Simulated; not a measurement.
A relaxation computed with an electronic-structure code, from input to last step.

```yaml
crystal:
  lattice:
    - [1.8843256374, 1.087915914, 5.0418618413]
    - [-1.8843256374, 1.087915914, 5.0418618413]
    - [0.0, -2.175831828, 5.0418618413]
  atoms:
    - { symbol: Ca, position: [0.0, 0.0, 0.0] }
    - { symbol: C, position: [0.5, 0.5, 0.5] }
    - { symbol: "N", position: [0.5825838987, 0.5825838987, 0.5825838987] }
    - { symbol: "N", position: [0.4174161013, 0.4174161013, 0.4174161013] }
basis:
  ecutwfc: 420
kpoints:
  mp_grid: { grid: [9, 9, 9] }
hamiltonian:
  xc: pbe
  dispersion: d3bj
scf:
  occupations: { method: gaussian, width: 0.02 }
output:
  forces: true
  stress: true
  eigenvalues: true
relax:
  adjacent_minimum: "off"
  f_tol: 0.01
  max_steps: 30
  cell: { stress_tol: 0.1, fix: [volume] }
```

```bash
dft run input.yaml --threads 1 --pin off --max-ram 2560MiB --backend cpu --events-out ev --progress --plain --runs-dir out
```

Theory: DFT PBE+D3(BJ), scalar-relativistic, plane waves, PAW.

The volume is held at 1.06 times that of the relaxed cell.

Of 7 frames 6 are shown, positions in Å and forces in eV/Å; the SCF threshold varies from step to step. Steps run on the plane waves of an earlier cell, with a Pulay correction in the pressure. The basis is chosen afresh for the last frame, the zero of the energies, and at times for earlier ones too; energy and pressure step there, also at an unchanged geometry.

```xyz
4
Lattice="1.8843 1.0879 5.0419 -1.8843 1.0879 5.0419 0.0000 -2.1758 5.0419" Properties=species:S:1:pos:R:3:forces:R:3 pbc="T T T" step=1 free_energy_over_end_meV_per_atom=2.62 pressure_GPa=-5.56
Ca    0.0000    0.0000    0.0000    0.0000    0.0000    0.0000
C     0.0000    0.0000    7.5628    0.0000    0.0000    0.0000
N     0.0000    0.0000    8.8119    0.0000    0.0000   -0.7749
N     0.0000    0.0000    6.3137    0.0000    0.0000    0.7749
4
Lattice="1.8988 1.0963 4.9654 -1.8988 1.0963 4.9654 0.0000 -2.1925 4.9654" Properties=species:S:1:pos:R:3:forces:R:3 pbc="T T T" step=2 free_energy_over_end_meV_per_atom=0.61 pressure_GPa=-3.65
Ca    0.0000    0.0000    0.0000    0.0000    0.0000    0.0000
C     0.0000    0.0000    7.4481    0.0000    0.0000    0.0000
N     0.0000    0.0000    8.6887    0.0000    0.0000   -0.1615
N     0.0000    0.0000    6.2076    0.0000    0.0000    0.1615
4
Lattice="1.8923 1.0925 4.9993 -1.8923 1.0925 4.9993 0.0000 -2.1851 4.9993" Properties=species:S:1:pos:R:3:forces:R:3 pbc="T T T" step=3 free_energy_over_end_meV_per_atom=0.11 pressure_GPa=-3.76
Ca    0.0000    0.0000    0.0000    0.0000    0.0000    0.0000
C     0.0000    0.0000    7.4989    0.0000    0.0000    0.0000
N     0.0000    0.0000    8.7381    0.0000    0.0000   -0.0121
N     0.0000    0.0000    6.2598    0.0000    0.0000    0.0121
4
Lattice="1.8922 1.0925 4.9999 -1.8922 1.0925 4.9999 0.0000 -2.1850 4.9999" Properties=species:S:1:pos:R:3:forces:R:3 pbc="T T T" step=4 free_energy_over_end_meV_per_atom=0.10 pressure_GPa=-3.75
Ca    0.0000    0.0000    0.0000    0.0000    0.0000    0.0000
C     0.0000    0.0000    7.4998    0.0000    0.0000    0.0000
N     0.0000    0.0000    8.7388    0.0000    0.0000    0.0004
N     0.0000    0.0000    6.2608    0.0000    0.0000   -0.0004
4
Lattice="1.8922 1.0925 4.9999 -1.8922 1.0925 4.9999 0.0000 -2.1850 4.9999" Properties=species:S:1:pos:R:3:forces:R:3 pbc="T T T" step=5 free_energy_over_end_meV_per_atom=0.00 pressure_GPa=-3.74
Ca    0.0000    0.0000    0.0000    0.0000    0.0000    0.0000
C     0.0000    0.0000    7.4998    0.0000    0.0000    0.0000
N     0.0000    0.0000    8.7388    0.0000    0.0000    0.0006
N     0.0000    0.0000    6.2608    0.0000    0.0000   -0.0006
4
Lattice="1.8931 1.0930 4.9953 -1.8931 1.0930 4.9953 0.0000 -2.1859 4.9953" Properties=species:S:1:pos:R:3:forces:R:3 pbc="T T T" step=7 free_energy_over_end_meV_per_atom=0.00 pressure_GPa=-3.69
Ca    0.0000    0.0000    0.0000    0.0000    0.0000    0.0000
C     0.0000    0.0000    7.4930    0.0000    0.0000    0.0000
N     0.0000    0.0000    8.7320    0.0000    0.0000   -0.0024
N     0.0000    0.0000    6.2541    0.0000    0.0000    0.0024
```

Time: 29 s on 1 thread of Arm Neoverse V2, on a shared host, peak memory 0.38 GiB.